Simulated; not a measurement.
## How much do the gradients of NaTi2P3O12 depend on the method?

Cell: a Materials Project structure (computed, not necessarily an observed phase).

```cif
data_NaTi2P3O12
_symmetry_space_group_name_H-M 'R-3c:H'
_symmetry_Int_Tables_number 167
_cell_length_a 8.6168
_cell_length_b 8.6168
_cell_length_c 22.0215
_cell_angle_alpha 90.000
_cell_angle_beta 90.000
_cell_angle_gamma 120.000
loop_
_atom_site_label
_atom_site_type_symbol
_atom_site_symmetry_multiplicity
_atom_site_Wyckoff_symbol
_atom_site_fract_x
_atom_site_fract_y
_atom_site_fract_z
Na Na 6 b 0.0000 0.0000 0.5000
Ti Ti 12 c 0.0000 0.0000 0.8554
P P 18 e 0.3333 0.9539 0.9167
O13 O 36 f 0.1922 0.1648 0.0878
O25 O 36 f 0.8416 0.5290 0.0261
```

One atom of each set is listed; the run and its k-mesh use a cell of 36 atoms with edges of 8.87, 8.87, 8.87 Å.

First run. The numbers come from a DFT calculation (PBE, plane waves and PAW, scalar-relativistic, 420 eV cutoff, Γ-centred 3×3×3 k-points, Fermi–Dirac smearing 0.02 eV).

| site | V_zz (10²¹ V/m²) | η |
| --- | --- | --- |
| Na | -0.99 | 0.00 |
| Ti | 0.030 | 0.00 |
| P | 1.02 | 0.19 |
| O13 | 9.67 | 0.24 |
| O25 | 9.78 | 0.07 |

Second run. The same atoms and settings, except that the functional is r2SCAN and the cutoff is 500 eV.

Problem. What does the second run give?

Solution. 

| site | V_zz | η | change of V_zz |
| --- | --- | --- | --- |
| Na | -1.01 | 0.00 | -0.02 |
| Ti | <0.005 | – | -0.03 |
| P | 1.01 | 0.23 | -0.01 |
| O13 | 9.88 | 0.24 | +0.21 |
| O25 | 9.99 | 0.07 | +0.21 |

The largest change of V_zz is on O13, from 9.67 to 9.88. In per cent, |V_zz| changes by +2 on Na, -1 on P, +2 on O (all sites that start above 0.5).

For the second run: At this cell the principal stresses reach 5 GPa in size with r2SCAN, which can matter for small gradients. The largest force is 0.3 eV/Å, so the atoms aren't at the calculated equilibrium and relaxing them would move these values.

Time and hardware: of two timed runs behind this (inputs of 36 atoms), the shorter took 53 s of wall time and the longer 2 min, on one thread of Arm Neoverse V2. Launch command: `dft run input.yaml --threads 1 --pin off --max-ram 2560MiB --backend cpu --events-out ev --progress --plain --runs-dir out`. The hosts were shared with other jobs. The program was a development build.
